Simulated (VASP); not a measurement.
A run of VASP 6.6.1:

The input INCAR:

```
PREC = Accurate ; ENCUT = 520
EDIFF = 1E-6 ; ISMEAR = -1
SIGMA = 0.1034 ; LREAL = Auto
LASPH = T ; NELM = 100
ALGO = Normal ; ISIF = 2
LWAVE = F ; LCHARG = T
GGA = PE ; LELF = T
LVHAR = T ; NBANDS = 46
```

The input KPOINTS:

```
Automatic mesh
0
Gamma
  2 2 2
  0.5 0.5 0.5
```

File POSCAR:

```
BeSe
1.0
   -5.1367181774     -5.1367181774      0.0000000000
   -5.1367181774      0.0000000000     -5.1367181774
    0.0000000000     -5.1367181774     -5.1367181774
Be Se
8 8
Direct
    0.4764352288      0.4706858380      0.5302316393
   -0.0130556121      0.5041236273      0.5240351732
    0.5142915007      0.0049988142      0.4803682847
    0.0198496387      0.0210523522      0.5320873962
    0.4793843880      0.5009473775      0.0068112555
    0.0141053096      0.5124147187     -0.0170044369
    0.4750198309     -0.0068995415      0.0051799610
    0.0195172280      0.0055067261      0.0037423700
    0.0946702706      0.1450613941      0.1574315491
    0.6223981713      0.1315226915      0.0967302435
    0.1178427508      0.6203250577      0.1522945143
    0.6375308878      0.6172358285      0.1023269103
    0.1751872439      0.1169545378      0.6342694669
    0.6220592389      0.1119311942      0.6444453220
    0.1179085515      0.6465926074      0.6236423509
    0.6116994142      0.6358377834      0.6209662259
```

Potentials or basis: VASP PAW PBE potentials, release 64 (Be, Se).

Command:

```sh
$ cat potpaw_PBE.64/Be/POTCAR potpaw_PBE.64/Se/POTCAR > POTCAR
$ mpirun -np 1 vasp_std > vasp.out
```

Hardware: 1 thread of Intel(R) Xeon(R) 6975P-C (Granite Rapids), with other jobs on the host.

Problem. Estimate the wall time of this run.

Solution. Run time: 3 min on 1 thread of Intel(R) Xeon(R) 6975P-C (Granite Rapids) (shared host), peak memory 0.43 GiB. Counts: scf iterations 15, k points 16.
